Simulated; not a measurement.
BaMg2As2 (P-3m1) from a database of computed structures, relaxed with r2SCAN. It is trigonal, P-3m1 (No. 164); conventional cell a = 4.486 Å, c = 7.756 Å, 27.03 Å³ an atom. Ba has 6 As at 3.35 Å; Mg has 4 As at 2.70–2.71 Å; As has 4 Mg at 2.70–2.71 Å and 3 Ba at 3.35 Å.

The axes x, y and z are those of this cell:
```
Ba Mg As
1.0
     4.48583    0.00000    0.00000
    -2.24292    3.88485    0.00000
     0.00000    0.00000    7.75627
Ba Mg As
1 2 2
Direct
  0.00000 0.00000 0.00000
  0.66667 0.33333 0.37741
  0.33333 0.66667 0.62259
  0.66667 0.33333 0.72571
  0.33333 0.66667 0.27429
```

Unstrained: The PBE gap is indirect, 1.093 eV (Γ to M), below the direct gap of 1.444 eV at Γ. The r2SCAN gap is indirect, 1.443 eV (Γ to M), below the direct gap of 2.026 eV at Γ. The HSE06 gap is indirect, 1.669 eV (Γ to M), below the direct gap of 2.159 eV at Γ. Meshes: PBE 6×6×4, r2SCAN 6×6×4, HSE06 6×6×2. Strains are changes of length per length. After each strain the atoms were relaxed again with r2SCAN in this cell and within any symmetry left, so distortions that break it or need a larger cell weren't tested; points keep the names that they have in the unstrained zone. The values are computed, spin-unpolarised, and not measurements.

Q: Apply isotropic +4.36 % on every length. How far does the gap move, against the unstrained cell?

A: PBE: the gap goes from 1.093 to 0.907 eV (-0.186 eV); it turns from indirect (Γ → M) to direct (Γ); with r2SCAN the top three valence levels at Γ, grouped 2+1 from the top over 60 meV, become 2+1 over 124 meV. r2SCAN: the gap goes from 1.443 to 1.467 eV (+0.024 eV); it turns from indirect (Γ → M) to direct (Γ). HSE06: the gap goes from 1.669 to 1.552 eV (-0.117 eV); it turns from indirect (Γ → M) to direct (Γ). The r2SCAN energy rises by 62.2 meV an atom.

Q: Estimate what uniaxial -3.88 % along x, other directions held does to the gap.

A: PBE: the gap goes from 1.093 to 0.874 eV (-0.219 eV); with r2SCAN the top three valence levels at Γ, grouped 2+1 from the top over 60 meV, become 1+1+1 over 263 meV. r2SCAN: the gap goes from 1.443 to 1.218 eV (-0.225 eV). HSE06: the gap goes from 1.669 to 1.447 eV (-0.222 eV). The r2SCAN energy rises by 12.7 meV an atom.

Q: Estimate what biaxial -4.81 % in x and y, z held does to the gap.

A: PBE: the gap goes from 1.093 to 0.920 eV (-0.173 eV); with r2SCAN the top three valence levels at Γ, grouped 2+1 from the top over 60 meV, become 2+1 over 261 meV. r2SCAN: the gap goes from 1.443 to 1.265 eV (-0.178 eV). HSE06: the gap goes from 1.669 to 1.501 eV (-0.168 eV). The r2SCAN energy rises by 53.1 meV an atom.

The runs are scalar-relativistic, without spin-orbit coupling.

The meshes of the hybrids are coarse, so their gaps aren't converged to the digits shown.

The splittings at Γ are without spin-orbit coupling, which is tenths of an eV in such compounds, regroups them and changes the shifts of the gap.

Wall times with 5 atoms in the input: PBE single point (4 runs), 2 to 3.8 s each; r2SCAN single point (4 runs), 4.6 to 8.6 s each; HSE06 single point (4 runs), 68 to 86 s each. They ran on 4 threads of Arm Neoverse V2. Launch command: `dft run input.yaml --threads 4 --pin off --max-ram 4608MiB --backend cpu --events-out ev --progress --plain --runs-dir out`. This isn't a like-for-like benchmark. The hosts were shared with other jobs. The program was a development build.
